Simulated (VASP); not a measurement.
Cu3Sn under changes of volume

One of the cells (14.945 Å³/atom); the others are scaled copies at fixed shape and fractional positions:

```
Sn Cu
1.0
     0.00000    3.10344    3.10344
     3.10344    0.00000    3.10344
     3.10344    3.10344    0.00000
Sn Cu
1 3
Cartesian
  0.0000 0.0000 0.0000
  1.5517 1.5517 1.5517
  4.6552 4.6552 4.6552
  3.1034 3.1034 3.1034
```

The cell comes from a database or a generator and needn't be the stable form of this composition.

- Program: VASP 6.6.1
- Functional: PBE
- Potentials or basis: VASP PAW PBE potentials, release 64 (Sn_d, Cu)
- Cutoff: 520 eV
- k mesh: 8 × 8 × 8
- Occupations: fermi-dirac, width 0.05 eV
- Spin: no spin polarisation

```csv
volume (Å³/atom),energy over the lowest point (meV/atom),pressure (GPa)
13.773,?,?
14.066,9.83,5.4
14.359,2.24,2.8
14.945,0.00,-1.6
15.238,4.37,-3.4
15.531,11.83,-5.0
```

Question: What does the run at 13.773 Å³/atom give?

Answer: Energy over the lowest point 22.50 meV/atom; pressure 8.4 GPa.

Worked out: A Birch-Murnaghan fit of order 3 (a polynomial in V^(-2/3)) to the other rows has its minimum at 14.73 Å³/atom with B0 = V·E''(V) = 105 GPa and B' = 5.2. It gives 22.50 meV/atom at 13.773 Å³/atom, against the run's 22.50, and -dE/dV = 8.4 GPa, against 8.4.

Energies are extrapolated to zero smearing.

Run times: 6 timed runs behind this (PBE equation of state; inputs of 4 atoms) needed 70 s to 2 min of wall time each (median 95 s), on one MPI rank of Intel Xeon Platinum 8375C (Ice Lake). Launch command: `mpirun -np 1 vasp_std > vasp.out`. The hosts were shared, so the times are rough.
